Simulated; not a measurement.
Crystal: MnS.

```xyz
2
Lattice="0.0000 2.6045 2.6045 2.6045 0.0000 2.6045 2.6045 2.6045 0.0000" Properties=species:S:1:pos:R:3 pbc="T T T"
Mn    0.0000    0.0000    0.0000
S     2.6045    2.6045    2.6045
```

Base run:

| Item | Value |
| --- | --- |
| Program | unnamed code |
| Functional | LDA |
| Potentials or basis | all-electron LAPW, scalar-relativistic |
| Cutoff | 217 eV (chosen from the basis error) |
| Basis error allowed | 0.001 eV/atom |
| k mesh | 9 × 9 × 9 |
| Occupations | fermi-dirac, width 0.05 eV |
| Spin | collinear spin, ferromagnetic start |
| Starting moments | [4.0, 0.0] μB |

Its results: pressure -11.6 GPa; net moment 4.57 μB per cell; site moments Mn +4.29; S +0.14 μB.

Question: After a change of settings the same cell gave: pressure -2.9 GPa; net moment 4.71 μB per cell; site moments Mn +4.43; S +0.15 μB. Which change was it?
A. functional from LDA to PBEsol
B. functional from LDA to PBE
C. functional from LDA to r2SCAN

Answer: B.

PBE binds less tightly than LDA, so the same cell stands under more pressure.

Caveats: a cell with one magnetic atom can't hold antiferromagnetic order, which such compounds often take.

Wall time of the runs with 2 atoms in the input: LDA band structure, 13 s; PBEsol band structure, 13 s; PBE band structure, 14 s; r2SCAN band structure, 26 s. They ran on 2 threads of Arm Neoverse V2. This isn't a like-for-like benchmark. The hosts were shared, and the program was a development build.
